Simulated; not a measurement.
## What is wrong with this input? (Fe$_{3}$Co)

The input below was meant for crystalline Fe$_{3}$Co, with r2SCAN, plane waves and PAW.

```yaml
crystal:
  lattice:
    - [2.1291857, 0.0, 0.0]
    - [0.0, 2.1291857, 0.0]
    - [0.0, 0.0, 1.4963565387]
  atoms:
    - { symbol: Fe, position: [0.5, 0.5, 0.0], spin: 2.96 }
    - { symbol: Fe, position: [0.5, 0.0, 0.5], spin: 3.16 }
    - { symbol: Fe, position: [0.0, 0.5, 0.5], spin: 3.16 }
    - { symbol: Co, position: [0.0, 0.0, 0.0], spin: 2.11 }
basis:
  ecutwfc: 500
kpoints:
  mp_grid: { grid: [10, 10, 14] }
hamiltonian:
  xc: r2scan
scf:
  occupations: { method: gaussian, width: 0.1 }
  max_iter: 69
output:
  forces: true
  stress: true
  eigenvalues: true
  populations: true
magnetization:
  spin_polarized: true
```

Command:

```bash
dft run input.yaml --threads 1 --pin off --max-ram 2560MiB --backend cpu --events-out ev --progress --plain --runs-dir out
```

From the log (HF is the Harris–Foulkes energy, dr2 the density residual in eV):

```text
k-points: 168 of 1400
PAW frozen core: Fe, regenerated for the run's functional (the file was generated under x = pbe(κ = 0.804, μ = 0.2195), c = pbe(β = 0.0667))
PAW frozen core: Co, regenerated for the run's functional (the file was generated under x = pbe(κ = 0.804, μ = 0.2195), c = pbe(β = 0.0667))
Initial density: superposition of atomic densities
Starting moments: Σ|m| = 11.39 μB on 4 of 4 sites
SCF iter   1: HF=-17148.487395 eV  Δρ=1.59e0 (↑9.50e-1 ↓1.59e0) dr2=7.77e1  dr2_τ=4.32e0  dr2_m=3.46e1  M=2.703 μB ∫|m|=2.703 μB
SCF iter   2: HF=-17440.809340 eV  Δρ=1.09e0 (↑6.25e-1 ↓1.09e0) dr2=3.24e1  dr2_τ=5.19e-1  dr2_m=1.78e1  M=1.841 μB ∫|m|=1.841 μB  κ⁻¹=1.0e0(r=1)
SCF iter   3: HF=-17965.374276 eV  Δρ=2.28e-1 (↑1.31e-1 ↓2.28e-1) dr2=1.65e0  dr2_τ=6.52e-2  dr2_m=6.92e-1  M=0.994 μB ∫|m|=0.994 μB  κ⁻¹=8.2e-2(r=2)
SCF iter   4: HF=-18107.547994 eV  Δρ=8.14e-2 (↑7.53e-2 ↓8.14e-2) dr2=3.25e-1  dr2_τ=1.74e-2  dr2_m=2.61e-3  M=0.805 μB ∫|m|=0.805 μB  κ⁻¹=8.9e-3(r=3)
   ...
SCF iter  18: HF=-18188.305581 eV  Δρ=6.24e-6 (↑5.23e-6 ↓6.24e-6) dr2=2.36e-9  dr2_τ=4.07e-11  dr2_m=9.72e-11  M=-0.000 μB ∫|m|=0.000 μB  κ⁻¹=2.4e-6(r=8)
SCF iter  19: HF=-18188.305581 eV  Δρ=3.29e-6 (↑3.26e-6 ↓3.29e-6) dr2=1.01e-9  dr2_τ=4.23e-11  dr2_m=1.51e-11  M=-0.000 μB ∫|m|=0.000 μB  κ⁻¹=2.8e-7(r=8)
SCF iter  20: F=-18188.305581 eV  HF=-18188.305581 eV  Δρ=7.67e-6 (↑7.67e-6 ↓7.39e-6) dr2=8.43e-9  dr2_τ=7.45e-12  dr2_m=1.37e-11  M=-0.000 μB ∫|m|=0.000 μB
SCF 1 converged in 20 iterations: F = -18188.305581 eV  dr2 = 8.43e-9
WARN: the starting moments were not kept: the SCF closed with an absolute magnetisation of 3.0e-6 μB, where they sum to 11.39 μB in size (4 sites). That is at most 0.1 of that sum. Measured as dr2_m measures the in/out step, that magnetisation stands 6.2e-12 eV from none, at or under the dr2_threshold of 1.0e-7 eV: it is no larger than a step whose dr2_m would equal this threshold. The system may hold no moment …
this state was not tested for a lower state beside it, because the mixer in use, unlike msr1, does not test its closes by its own steps (another_mixer; see scf.mixing.algorithm and scf.lower_state_search)
SCF converged after 20 iterations
Magnetization: -0.0000 μB (32.5000 up, 32.5000 down)
Absolute magnetization: 0.0000 μB (∫|ρ↑−ρ↓|, with the PAW one-centre terms)
Per-site moments (μB) at R_I (Å): [(-9.8705e-7, 0.5367), (-6.1516e-7, 0.5367), (-6.1516e-7, 0.5367), (-2.2573e-7, 0.5367)]
Free energy (F): -18188.305581 eV
E sigma→0 (E₀):  -18188.302218 eV
Entropy (-TS):   -0.006726 eV (-1.681 meV/atom)
Fermi energy:    123.291658 eV
--- Forces (eV/Å), atoms counted from 1 ---
  atom   1  Fe    -0.00000000    -0.00000000    -0.00000000
  atom   2  Fe     0.00000000    -0.00000000    -0.00000000
  atom   3  Fe    -0.00000000     0.00000000     0.00000000
  atom   4  Co     0.00000000     0.00000000     0.00000000
--- Stress (GPa, compression-positive) ---
    14169.969092       0.000000      -0.000000
        0.000000   14169.969092      -0.000000
       -0.000000      -0.000000   13974.399419
  P = ⅓ Tr σ = 14104.7792 GPa (141047.792 kbar)
```

Problem. What is the cause?
A. An unconverged density accepted at the iteration limit
B. Too few SCF iterations allowed
C. Lattice vectors converted from bohr twice
D. Fixed occupations on a metal
E. An atom listed twice

Solution. C. Every length is 0.529 of its true value, so the cell is crushed to 15 % of its volume. The cure is the vectors in angstrom.

Mended input, as a difference (which also takes the iteration limit of the reference run):

```diff
 crystal:
   lattice:
-    - [2.1291857, 0.0, 0.0]
-    - [0.0, 2.1291857, 0.0]
-    - [0.0, 0.0, 1.4963565387]
+    - [4.023579445, 0.0, 0.0]
+    - [0.0, 4.023579445, 0.0]
+    - [0.0, 0.0, 2.82770517]
   atoms:
-    - { symbol: Fe, position: [0.5, 0.5, 0.0], spin: 2.96 }
-    - { symbol: Fe, position: [0.5, 0.0, 0.5], spin: 3.16 }
-    - { symbol: Fe, position: [0.0, 0.5, 0.5], spin: 3.16 }
-    - { symbol: Co, position: [0.0, 0.0, 0.0], spin: 2.11 }
+    - { symbol: Fe, position: [0.5, 0.5, 0.0], spin: 3.03 }
+    - { symbol: Fe, position: [0.5, 0.0, 0.5], spin: 3.2 }
+    - { symbol: Fe, position: [0.0, 0.5, 0.5], spin: 3.2 }
+    - { symbol: Co, position: [0.0, 0.0, 0.0], spin: 2.15 }
 scf:
-  max_iter: 69
```

Result of the mended run: no gap, site moments (μB) Fe +2.69, Fe +2.87 (×2), Co +1.92. The faulty run's energy lay 100 eV per atom higher. The faulty run also carried warnings: seeded moment not kept; stability check not made.

The mended run took 5.8 min on 1 thread of Intel(R) Xeon(R) Processor @ 2.50GHz (Skylake/Cascade Lake), on a shared host, peak memory 1 GiB.